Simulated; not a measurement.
# TaC (Fm-3m): settings compared

One crystal, TaC, is run at these levels: LDA, PBEsol+U, r2SCAN; tasks: ladder of functionals, density of states, optical spectrum.

Program: an electronic-structure code. These are calculated values, not measurements. Logs are shortened: lines on timing, memory, paths and dates and some standing lists are left out, and cuts for length are marked.

### 1 The crystal as given

Symmetry: Fm-3m, No. 225, cubic system. Conventional cell: a = 4.446 Å, b = 4.446 Å, c = 4.446 Å, α = 90.00°, β = 90.00°, γ = 90.00°. Around Ta (site symmetry m-3m) lie 6 C at 2.22 Å. Around C (site symmetry m-3m) lie 6 Ta at 2.22 Å.

### 2 Ladder of functionals, LDA (volume scaled by 1.15)

Input file run.py:

```python
import json

import ase.io
import numpy as np

import dft as az

atoms = ase.io.read("TaC.cif")
atoms.info.pop("occupancy", None)

calculation = (
    az.Crystal.from_ase(atoms)
    .calculation()
    .kpoints(10, 10, 10)
    .functional("lda")
    .pseudopotentials(kind="paw", source="dft")
    .occupations(method="methfessel_paxton", width=0.1)
    .density()
    .potential()
    .output_files(volumetric_format="npy")
    .electron_localization_function()
    .xc_energy_on_converged_density(("pbe", "pbesol", "rpbe", "revpbe", "blyp", "r2scan"))
    .forces()
    .stress()
    .band_table(publish=True)
)
outcome = calculation.run(threads=2, events_out="events.jsonl")

report = outcome.report
for line in open("events.jsonl"):
    event = json.loads(line)
    if event["event"] == "scf_iter":
        d = event["data"]
        print(f"SCF {d['iter']:3d}  HF = {d['harris_foulkes_ev']:.6f} eV  dr2 = {d['dr2_ev']:.2e} eV")
    elif event["event"] in ("relax_step", "md_step"):
        d = event["data"]
        print(f"{event['event']} {d['step']:3d}  E = {d['lagrangian_ev']:.6f} eV")
np.set_printoptions(precision=5, suppress=True, linewidth=110)
print("converged:", report["converged"], "after", report["n_iterations"], "iterations")
print(f"free energy {report['free_energy_ev']:.6f} eV, Fermi level {report['fermi_energy_ev']:.4f} eV")
for key in ("band_edges_ev", "magnetization_mub", "site_moments_mub", "site_moments_nc_mub", "forces_ev_ang",
                "stress_gpa", "kpoints_frac", "eigenvalues_ev"):
    if report.get(key) is not None:
        print(key, np.array(report[key]), sep="\n")
```

Input file TaC.cif:

```cif
data_TaC
_cell_length_a 3.29372301
_cell_length_b 3.29372301
_cell_length_c 3.29372301
_cell_angle_alpha 60.00000000
_cell_angle_beta 60.00000000
_cell_angle_gamma 60.00000000
_space_group_name_H-M_alt 'P1'
_space_group_name_Hall 'P 1'
_space_group_IT_number 1
loop_
_space_group_symop_operation_xyz
'x,y,z'
loop_
_atom_site_label
_atom_site_type_symbol
_atom_site_symmetry_multiplicity
_atom_site_Wyckoff_symbol
_atom_site_fract_x
_atom_site_fract_y
_atom_site_fract_z
_atom_site_occupancy
Ta1 Ta 1 a 0.0000000000 0.0000000000 0.0000000000 1
C1 C 1 a 0.5000000000 0.5000000000 0.5000000000 1
```

Potentials or basis: built-in PAW earlier set.

Started as:

```bash
> python run.py
```

Log:

```text
DeckWarning: basis.ecutwfc = 820 eV, auto-derived from the records' recommended cutoffs: set by C (normal level)
PlacementWarning: RAYON_NUM_THREADS=2 ignored (pool sized by the plan → 2); use plan(threads=…)
SCF   1  HF = -16775.386792 eV  dr2 = 3.22e+00 eV
SCF   2  HF = -16774.632604 eV  dr2 = 1.02e-01 eV
SCF   3  HF = -16774.605693 eV  dr2 = 4.39e-03 eV
SCF   4  HF = -16774.605551 eV  dr2 = 3.78e-04 eV
SCF   5  HF = -16774.605478 eV  dr2 = 8.10e-06 eV
SCF   6  HF = -16774.605491 eV  dr2 = 1.25e-07 eV
SCF   7  HF = -16774.605491 eV  dr2 = 2.23e-09 eV
converged: True after 7 iterations
free energy -16774.605491 eV, Fermi level 19.7640 eV
magnetization_mub
0.0
forces_ev_ang
[[ 0.  0.  0.]
 [ 0. -0. -0.]]
stress_gpa
[[-41.14466   0.       -0.     ]
 [  0.      -41.14466  -0.     ]
 [ -0.       -0.      -41.14466]]
kpoints_frac
[[ 0.   0.   0. ]
 [ 0.   0.   0.1]
 [ 0.   0.   0.2]
 [ 0.   0.   0.3]
 [ 0.   0.   0.4]
 [ 0.   0.  -0.5]
 [ 0.   0.1  0.1]
[... 37 lines left out ...]
 [ 0.2  0.4 -0.4]
 [ 0.2  0.4 -0.3]
 [ 0.2 -0.5 -0.3]]
eigenvalues_ev
[[-49.17603 -15.42531 -15.42531 -15.42531  -1.05742  -1.05213  -1.05213  -1.05213  -1.0259   -1.0259
   -1.0259    6.14933  18.71753  18.71753  18.71753  19.5015   19.5015   19.5015   20.34775  20.34775]
 [-49.17377 -15.46808 -15.43001 -15.43001  -1.05613  -1.05263  -1.05043  -1.05043  -1.02794  -1.02794
   -1.0258    6.38282  17.65516  18.05766  18.05766  19.17924  19.17924  19.9944   21.79437  21.79437]
 [-49.16785 -15.57846 -15.44228 -15.44228  -1.05576  -1.05091  -1.04615  -1.04615  -1.03301  -1.03301
   -1.02555   7.04566  16.00703  16.82005  16.82005  19.76085  19.76085  20.45032  23.77533  23.77533]
 [-49.16051 -15.71182 -15.4574  -15.4574   -1.05801  -1.04602  -1.04328  -1.04328  -1.03666  -1.03666
   -1.02524   8.03215  14.34191  15.87118  15.87118  20.66872  20.66872  21.05043  25.76079  25.76079]
 [-49.15458 -15.81735 -15.46959 -15.46959  -1.05998  -1.04665  -1.04665  -1.04184  -1.03376  -1.03376
   -1.02499   9.1608   12.85439  15.287    15.287    21.59609  21.59609  22.00031  26.04193  27.44553]
 [-49.1523  -15.85712 -15.47424 -15.47424  -1.06075  -1.04843  -1.04843  -1.04023  -1.03212  -1.03212
   -1.0249    9.86826  12.03929  15.09012  15.09012  22.0249   22.0249   22.83004  24.88899  28.24427]
 [-49.17302 -15.46523 -15.44007 -15.44007  -1.05556  -1.05121  -1.05071  -1.05071  -1.02812  -1.02746
   -1.02746   6.45395  17.21979  18.13593  18.13593  18.36138  20.47937  20.48333  20.48333  22.39407]
 [-49.16831 -15.54712 -15.45669 -15.4486   -1.05369  -1.05132  -1.04791  -1.04655  -1.03303  -1.03067
   -1.02747   6.95191  15.94281  17.07548  17.45592  18.75421  20.32992  20.98679  22.23984  23.76568]
 [-49.16145 -15.66911 -15.47347 -15.46344  -1.05539  -1.04715  -1.04394  -1.04213  -1.03846  -1.03519
   -1.02717   7.78851  14.64129  16.01577  16.49431  19.43936  21.01791  21.49609  24.1041   25.49725]
 [-49.15505 -15.77978 -15.48402 -15.48294  -1.05747  -1.04612  -1.04461  -1.04245  -1.03625  -1.03418
   -1.02693   8.80162  13.35327  15.36807  15.72727  20.33899  21.82598  22.23785  25.89086  26.3633 ]
 [-49.15155 -15.83876 -15.49942 -15.48436  -1.05863  -1.04812  -1.04805  -1.03997  -1.03283  -1.03263
   -1.02685   9.63737  12.39421  15.14697  15.28725  21.36298  22.10668  22.7207   25.61084  27.44977]
 [-49.15231 -15.82567 -15.50623 -15.47438  -1.05842  -1.0484   -1.04654  -1.04059  -1.03413  -1.03245
   -1.02678   9.45485  12.59567  15.21355  15.30173  21.5588   21.716    22.50456  25.87088  26.9727 ]
 [-49.15703 -15.7457  -15.50016 -15.45784  -1.05695  -1.04603  -1.04364  -1.04234  -1.03797  -1.0348
   -1.02679   8.49293  13.75646  15.51475  15.77677  20.58875  21.09638  22.0668   24.977    27.25994]
 [-49.1639  -15.62859 -15.48221 -15.44103  -1.05481  -1.04966  -1.04492  -1.04252  -1.03769  -1.03338
   -1.02696   7.50186  15.20861  16.1771   16.48511  19.6719   20.67293  21.2214   23.17396  25.60768]
 [-49.17029 -15.52175 -15.45561 -15.43038  -1.05421  -1.05274  -1.04906  -1.04717  -1.03199  -1.02893
   -1.02681   6.75284  16.69812  17.1425   17.28882  19.07935  20.0874   20.69484  21.74408  23.6362 ]
 [-49.16512 -15.56662 -15.47867 -15.47867  -1.05064  -1.04832  -1.0471   -1.0471   -1.03391  -1.03153
   -1.03153   7.22312  15.18703  17.57054  17.74236  17.74236  20.84145  21.89918  21.89918  23.78633]
 [-49.15948 -15.65032 -15.49979 -15.49897  -1.04989  -1.04657  -1.04404  -1.0423   -1.0394   -1.03487
   -1.03196   7.78496  14.48365  16.53731  17.2726   18.32148  21.32658  22.34239  22.96597  24.82987]
 [-49.15355 -15.74028 -15.52702 -15.51202  -1.05169  -1.04522  -1.04293  -1.04197  -1.03893  -1.0353
   -1.03174   8.49761  13.87394  15.6822   16.49567  19.08073  22.11749  22.71234  24.30332  26.01251]
 [-49.14959 -15.79541 -15.55957 -15.51077  -1.05303  -1.04749  -1.04686  -1.03928  -1.03462  -1.03392
   -1.03176   9.15095  13.2734   15.29614  15.85575  20.06929  22.33294  22.81721  25.89319  26.23918]
 [-49.14912 -15.79767 -15.58231 -15.49651  -1.05361  -1.04885  -1.04611  -1.03943  -1.0349   -1.03307
   -1.03103   9.40548  12.96425  15.30456  15.49144  21.26259  21.75732  22.42395  25.63369  27.5077 ]
 [-49.15232 -15.7529  -15.57988 -15.47461  -1.05336  -1.0476   -1.04316  -1.04168  -1.03742  -1.03488
   -1.02973   8.99527  13.34106  15.43749  15.53408  20.86146  21.92101  22.39383  24.19803  27.65436]
 [-49.15796 -15.68837 -15.54189 -15.4534   -1.05288  -1.04848  -1.04291  -1.0412   -1.03852  -1.03601
   -1.02897   8.22564  14.21596  15.68311  15.93836  20.08238  21.90771  21.93231  23.05792  27.30081]
 [-49.15536 -15.6861  -15.52624 -15.52624  -1.04446  -1.04376  -1.04305  -1.04305  -1.04102  -1.03628
   -1.03628   7.97115  14.34295  16.77527  17.76823  17.76823  21.3303   22.95429  22.95429  24.83111]
 [-49.15065 -15.74202 -15.55572 -15.54278  -1.0451   -1.04487  -1.04148  -1.04103  -1.0408   -1.03676
   -1.03665   8.28131  14.38522  16.12567  17.43656  18.22517  22.06307  23.09069  23.32083  25.67837]
 [-49.14715 -15.76949 -15.60416 -15.54321  -1.0473   -1.04665  -1.04438  -1.0384   -1.03818  -1.03573
   -1.03545   8.65898  14.38583  15.51943  16.71885  18.92768  22.63171  23.01543  24.22486  26.0935 ]
 [-49.14621 -15.75156 -15.65982 -15.52736  -1.04956  -1.04623  -1.0453   -1.03903  -1.03717  -1.03552
   -1.03351   9.02761  13.94862  15.3193   16.06939  19.92966  22.16244  22.90806  25.08272  25.968  ]
 [-49.14819 -15.73411 -15.66193 -15.50119  -1.05136  -1.04563  -1.04308  -1.04287  -1.03675  -1.03595
   -1.03141   9.21189  13.42042  15.35172  15.6283   21.25226  21.44589  22.82635  24.0673   27.56161]
 [-49.14745 -15.77834 -15.5646  -15.5646   -1.04672  -1.04232  -1.04232  -1.03937  -1.03918  -1.03771
   -1.03771   8.20213  14.87459  16.22688  18.04473  18.04473  21.7676   23.21227  23.21227  25.79459]
 [-49.14518 -15.79452 -15.59256 -15.5693   -1.04816  -1.04416  -1.04215  -1.03932  -1.03765  -1.03671
   -1.03663   8.3078   15.23913  15.85292  17.68866  18.296    22.56012  23.10032  23.1404   25.66721]
 [-49.14471 -15.76928 -15.64439 -15.55512  -1.0475   -1.04696  -1.04051  -1.04014  -1.03879  -1.03616
   -1.03529   8.60398  15.05489  15.3721   16.86119  18.82841  22.65109  23.14969  24.21041  25.07353]
 [-49.14443 -15.81259 -15.57923 -15.57923  -1.04889  -1.04344  -1.04344  -1.0374   -1.03721  -1.03689
   -1.03689   8.18134  15.48698  16.03415  18.21842  18.21842  21.94671  23.13034  23.13034  25.26175]
 [-49.16314 -15.61572 -15.49618 -15.45656  -1.05167  -1.05041  -1.04508  -1.04269  -1.03792  -1.03276
   -1.02929   7.50892  14.98281  16.60708  16.70561  18.98928  21.10036  21.79131  22.45718  25.05912]
 [-49.15674 -15.70835 -15.52992 -15.4718   -1.05308  -1.04645  -1.04339  -1.04033  -1.04002  -1.0357
   -1.02963   8.30191  14.04114  15.77695  16.12116  19.63626  21.7397   22.30719  23.71053  26.43202]
 [-49.15156 -15.78581 -15.54747 -15.48991  -1.05452  -1.04797  -1.04457  -1.04091  -1.03609  -1.03357
   -1.02983   9.10463  13.18083  15.33507  15.66129  20.47577  22.092    22.58715  25.26578  26.75666]
 [-49.14958 -15.81554 -15.55213 -15.49841  -1.05504  -1.0487   -1.04723  -1.03911  -1.03394  -1.03267
   -1.03026   9.49315  12.77589  15.25245  15.44615  21.33554  21.65035  22.67889  26.0987   27.01445]
 [-49.15431 -15.70701 -15.54616 -15.50919  -1.04787  -1.04529  -1.04346  -1.041    -1.0395   -1.03717
   -1.03361   8.23693  14.16568  16.14726  16.73263  18.77967  21.98879  22.86828  23.13041  25.70986]
 [-49.1496  -15.75409 -15.58561 -15.5255   -1.04871  -1.0468   -1.0428   -1.04108  -1.03774  -1.03642
   -1.0334    8.72869  13.97228  15.58257  16.21498  19.49439  22.45294  22.90918  23.92565  26.47928]
 [-49.14714 -15.77056 -15.61902 -15.52931  -1.04922  -1.04818  -1.0459   -1.03831  -1.0359   -1.03536
   -1.03371   9.10259  13.70106  15.33137  15.86312  20.34297  21.90044  22.88915  25.42001  25.89545]
 [-49.1479  -15.75665 -15.63227 -15.51424  -1.05066  -1.04729  -1.0443   -1.04046  -1.03614  -1.03586
   -1.03219   9.17893  13.50413  15.35764  15.66209  21.08895  21.44349  22.79624  24.58143  26.86802]
 [-49.15157 -15.73492 -15.59812 -15.49056  -1.05101  -1.0458   -1.04487  -1.04012  -1.03769  -1.03708
   -1.03113   8.85762  13.62654  15.5878   15.66214  20.30694  22.30833  22.71846  23.48229  27.15699]
 [-49.14716 -15.76924 -15.58646 -15.55991  -1.04736  -1.04264  -1.04256  -1.04076  -1.03978  -1.03722
   -1.03546   8.43366  14.72663  15.84568  16.90532  18.84554  22.59063  23.0847   23.19147  26.16379]
 [-49.14518 -15.76115 -15.63522 -15.56323  -1.0476   -1.04578  -1.04162  -1.04078  -1.03775  -1.03674
   -1.03542   8.68635  14.87078  15.44101  16.29717  19.48874  22.44828  23.09373  23.90387  25.41813]
 [-49.14546 -15.71322 -15.69823 -15.54376  -1.04884  -1.04564  -1.04263  -1.04002  -1.03931  -1.03577
   -1.03402   8.98227  14.25116  15.31711  15.94102  20.27661  21.82864  23.11695  24.48992  25.55221]
 [-49.14443 -15.7906  -15.60181 -15.58091  -1.04824  -1.04375  -1.04349  -1.03767  -1.03741  -1.03721
   -1.03703   8.39621  15.42192  15.73438  16.89254  18.94881  22.88039  22.90038  23.1332   25.27015]
 [-49.1464  -15.74205 -15.64339 -15.54947  -1.04864  -1.04367  -1.04356  -1.04042  -1.03993  -1.03626
   -1.03392   8.90437  14.26914  15.44055  15.82598  20.36698  21.90602  23.14355  23.78346  26.05318]
 [-49.14517 -15.7228  -15.67589 -15.56289  -1.04735  -1.04626  -1.04262  -1.04043  -1.03788  -1.03674
   -1.03495   8.96853  14.44319  15.33811  15.71941  21.07476  21.18098  23.08952  24.41574  25.15533]
 [-49.14442 -15.73274 -15.66063 -15.58363  -1.04663  -1.04486  -1.04352  -1.03897  -1.03742  -1.03724
   -1.03722   8.80594  15.32937  15.37935  15.40203  20.43742  21.94349  23.13783  23.67227  24.99528]]
```

Run time: 3.5 s. Hardware: 2 threads of Arm Neoverse V1, shared host; peak memory 0.48 GiB.

Results:

```yaml
Free_energy: -16774.6055 eV
Pressure: -41.1 GPa
Band_gap_on_the_k_mesh: none (metal or under the smearing width)
```

Spin-orbit coupling is left out, which matters for the levels of Ta.

### 3 Ladder of functionals, LDA (volume scaled by 1.15)

Input file input.yaml:

```yaml
crystal:
  lattice:
    - [3.29372301, 0.0, 0.0]
    - [1.646861505, 2.8524477997, 0.0]
    - [1.646861505, 0.9508159332, 2.6893135762]
  atoms:
    - { symbol: Ta, position: [0.0, 0.0, 0.0] }
    - { symbol: C, position: [0.5, 0.5, 0.5] }
hamiltonian:
  xc: lda
  pseudopotentials: { kind: paw, source: dft }
kpoints:
  mp_grid: { grid: [10, 10, 10] }
scf:
  occupations: { method: methfessel_paxton, width: 0.1 }
output:
  forces: true
  stress: true
  eigenvalues: true
  xc_energy_on_converged_density: [pbe, pbesol, rpbe, revpbe, blyp, r2scan]
```

Potentials or basis: built-in PAW earlier set.

Started as:

```bash
> dft run input.yaml --threads 2 --pin off --max-ram 5120MiB --backend cpu --events-out ev --progress --plain --runs-dir out
```

Log:

```text
Warning: RAYON_NUM_THREADS=2 ignored (pool sized by the plan → 2); use --threads N
Engine: dft, aarch64-unknown-linux-gnu
Pseudopotentials: kind: paw
Pseudopotential: Ta, paw, valence charge 27, recommended cutoff 520 eV (normal), Ta.paw
Pseudopotential: C, paw, valence charge 4, recommended cutoff 820 eV (normal), C.paw
Functional definition: SPW92
  exchange = slater_x
  correlation = pw_c
Crystal: 2 atoms, lattice volume = 25.267 Å³
Basis set: ecut = 820 eV, 1363 PW (Γ)
Bands: 20, of which v1, the nominal top of the filled ones, is band 16 counted from 1 (15 counted from 0)
Symmetry: 48 space group operations
Space group: Fm-3m (ITA 225), of the structure as read, at distance tolerance 2.9e-5 Å
k-points: 47 of 1000
Non-local potential: Ta, projectors of the file, l = 0: 3, l = 1: 3, l = 2: 2, l = 3: 3
Non-local potential: C, projectors of the file, l = 0: 2, l = 1: 2
PAW form: soft (Blöchl's): semilocal exchange-correlation on the pseudo side does not see the compensation charge
PAW frozen core: Ta, regenerated for the run's functional, and the local potential with it (the file was generated under x = pbe(κ = 0.804, μ = 0.2195149727645171), c = pbe(β = 0.06672455060314922))
PAW frozen core: C, regenerated for the run's functional, and the local potential with it (the file was generated under x = pbe(κ = 0.804, μ = 0.2195149727645171), c = pbe(β = 0.06672455060314922))
PAW one-centre angular grid: Ta, 590 points (default); XC on 96 Gauss nodes
PAW one-centre angular grid: C, 110 points (default); XC on 64 Gauss nodes
Initial density: superposition of atomic densities (chi_scale 0.1, normalization cell, long waves kept (reshape's long-wave potential 0.00 eV rms))
[... 35 lines left out ...]
  E_vpaw       = 352.203451  (= ΣTr[D̂ρ^β])
  E_aug_tail   = -0.000005  (compensation charges beyond the density's cutoff)
  E_ewald      = -5643.441163
  E_core_change = 2.695248  (= ΣΔE_core)
  E_smearing   = 0.000583  (= −TS)
  E_closure    = 0.000000  (closes the sum)
  Σ components = -16774.605491   (vs F -16774.605491, Δ=0.00e0)
--- Forces (eV/Å), atoms counted from 1 ---
  atom   1  Ta    -0.00000000     0.00000000     0.00000000
  atom   2  C      0.00000000    -0.00000000     0.00000000
  max |Σ_I F_I| component: 8.22e-32 eV/Å
--- Stress (GPa, compression-positive) ---
      -41.144664       0.000000      -0.000000
        0.000000     -41.144664      -0.000000
        0.000000      -0.000000     -41.144664
  P = ⅓ Tr σ = -41.1447 GPa (-411.447 kbar)
--- E_xc of listed functionals on the converged density (eV per cell; not total energies) ---
  on the closing iteration's output density plus the core of the run's pseudopotentials (for a meta-GGA, its output tau too, plus the cores' where a run under it adds that), as the run's own E_xc is; on PAW an entry holds the one-centre parts besides; self-consistent for lda alone
  E_xc = -8787.918884  pbe
  E_xc = -8657.413919  pbesol
  E_xc = -8801.757046  rpbe
  E_xc = -8797.800033  revpbe
  E_xc = -8812.898671  blyp
  E_xc = -8799.386624  r2scan
--- Band table (eV; the first three rows and the last of 47) ---
  k-point 0: bands = ["-49.1760", "-15.4253", "-15.4253", "-15.4253", "-1.0574", "-1.0521", "-1.0521", "-1.0521", "-1.0259", "-1.0259", "-1.0259", "6.1493", "18.7175", "18.7175", "18.7175", "19.5015", "19.5015", "19.5015", "20.3478", "20.3478"]
  k-point 1: bands = ["-49.1738", "-15.4681", "-15.4300", "-15.4300", "-1.0561", "-1.0526", "-1.0504", "-1.0504", "-1.0279", "-1.0279", "-1.0258", "6.3828", "17.6552", "18.0577", "18.0577", "19.1792", "19.1792", "19.9944", "21.7944", "21.7944"]
  k-point 2: bands = ["-49.1678", "-15.5785", "-15.4423", "-15.4423", "-1.0558", "-1.0509", "-1.0461", "-1.0461", "-1.0330", "-1.0330", "-1.0256", "7.0457", "16.0070", "16.8200", "16.8200", "19.7608", "19.7608", "20.4503", "23.7753", "23.7753"]
  k-point 46: bands = ["-49.1444", "-15.7327", "-15.6606", "-15.5836", "-1.0466", "-1.0449", "-1.0435", "-1.0390", "-1.0374", "-1.0372", "-1.0372", "8.8059", "15.3294", "15.3793", "15.4020", "20.4374", "21.9435", "23.1378", "23.6723", "24.9953"]
```

It took 2.1 s on 2 threads of Arm Neoverse V1, shared host; peak memory 0.34 GiB.

What came out:

| Item | Value |
| --- | --- |
| Free energy | -16774.6055 eV |
| Pressure | -41.1 GPa |
| Band gap on the k mesh | none (metal or under the smearing width) |

Levels at points of the mesh, in eV from the Fermi level:
```tsv
k point	band 12	band 13	band 14	band 15	band 16	band 17	band 18	band 19	band 20
(0.00, 0.00, 0.00)	-13.61	-1.05	-1.05	-1.05	-0.26	-0.26	-0.26	0.58	0.58
(0.00, 0.00, -0.50)	-9.90	-7.72	-4.67	-4.67	2.26	2.26	3.07	5.12	8.48
(0.00, -0.50, -0.50)	-11.58	-4.28	-3.73	-1.55	-1.55	2.18	3.37	3.37	5.50
```

Caveat: the PAW data sets come from PBE, with cores solved anew for the run's functional, which leaves a small shift of forces and pressure.

(Continued in part 2 of 2.)
